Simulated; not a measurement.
# Sb: pressure against volume per atom

Results calculated with an electronic-structure code, not measured. Periodic Kohn-Sham DFT of a crystal at fixed atoms; pressure and stress are positive in compression; the energy is the free energy less that of spherical unpolarised free atoms; site moments are those in the method's own spheres, positive along +z.

Cell of the first row (space group Pm-3m, No. 221):
```
cell vectors (Å)
   3.0960     0.0000     0.0000
   0.0000     3.0960     0.0000
   0.0000     0.0000     3.0960
atoms (fractions of the cell vectors)
Sb  0.00000  0.00000  0.00000
```

Settings of every row: method frozen-core PAW; functional PBE; relativity scalar; k mesh 12x12x12; filling fermi-dirac; smearing width 0.08 eV; wave cutoff 420 eV; paw set soft_2.

Atom start moment: 0 on all atoms.

Limits: no spin-orbit coupling on heavy atoms.

```
row  volume per atom (Å³)  pressure (GPa)
  1                29.677           0.821
  2                30.923          -1.304
  3                31.554          -2.212
  4                32.186          -3.024
  5                33.448               ?
```

Question: what pressure should row 5 give?

Worked fit of pressure. Take u = (V_r/V)^(2/3) − 1 with V_r = 31.238 Å³ an atom, which is twice the finite (Eulerian) strain; such expansions in the strain, on which the Birch-Murnaghan equation of state is built, carry the rest volume and the bulk modulus. The shown rows have u = 0.03477, 0.00678, -0.00669, -0.01973. Least squares give pressure = −1.7703 + 67.507 × u + 201.83 × u² GPa; a straight line predicts inner rows, each left out in turn, worse (root mean square 0.092 against 0.0018 GPa). The rows lie off it by 0.000, -0.001, 0.001, 0.000. The pressure vanishes at u = 0.0244, or V = 30.13 Å³ an atom, and there the bulk modulus at fixed shape and fractions is B = −V dP/dV = (2/3)(1 + u) dP/du = 52.8 GPa. The withheld row has u = -0.04455, so the fit gives −1.7703 + 67.507 × (-0.04455) + 201.83 × (-0.04455)² = -4.377 GPa.

The calculation gave -4.396 GPa. The fit lies 0.019 GPa (0.36 % of the column's range) above it; its largest miss of a shown row is 0.001 GPa. This row lies beyond the range of the fit.

Run times: 5 timed runs behind this took 3.2 to 10 s of wall time each (median 4 s), on one thread (processor not recorded). The program was a development build.
